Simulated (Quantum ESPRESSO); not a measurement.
TiW in Quantum ESPRESSO: the effect of target pressure

TiW:

```
CELL_PARAMETERS angstrom
1.59373 -2.25463 0.00000
1.59373 2.25463 0.00000
0.00000 0.00000 4.46812
ATOMIC_POSITIONS crystal
W 0.50000 0.50000 0.50000
Ti 0.00000 0.00000 0.00000
```

The cell comes from a database or a generator and needn't be the stable form of this composition.

Alike in all runs:

```yaml
Program: Quantum ESPRESSO 7.5
Task: phonons
Functional: PBEsol
Potentials_or_basis: GBRV 1.5 PBEsol
Cutoff: 762 eV
Density_cutoff: 6095 eV
k_mesh: 7 × 7 × 4
Occupations: cold, width 0.2 eV
Spin: no spin polarisation
```

Each run relaxes the cell or the atoms first.

| target pressure | relaxed volume (Å³/atom) | highest phonon frequency (cm⁻¹) |
| --- | --- | --- |
| 0 GPa | 15.60 | 256 |
| 5 GPa | 15.24 | 271 |
| 10 GPa | 14.93 | 284 |
| 20 GPa | ? | ? |
| 40 GPa | 13.50 | 349 |

Task: What does the run with target pressure 20 GPa give?

Result: Relaxed volume 14.38 Å³/atom; highest phonon frequency 308 cm⁻¹.

Worked out: In Murnaghan's law V^(-B') rises as a straight line in P. The other rows fit best with B' = 3.8, V0 = 15.60 Å³/atom and B0 = 208 GPa, which gives 14.37 Å³/atom at 20 GPa, against the run's 14.38. A parabola through the other rows of the highest phonon frequency, of slope 2.32 cm⁻¹ per GPa there, gives 309 cm⁻¹, against the run's 308.

Caveats: the mesh is thin for the phonons of a metal; the cell is more than 3 GPa from zero pressure, which shifts response properties (some runs); the volume moved by over 15 % at a fixed basis, so the end points are rough (some runs).

Time and hardware: 5 timed runs behind this (PBEsol phonon) took 12 min of wall time each, on one thread of Arm Neoverse V1. The hosts were shared with other jobs, which can slow a run.
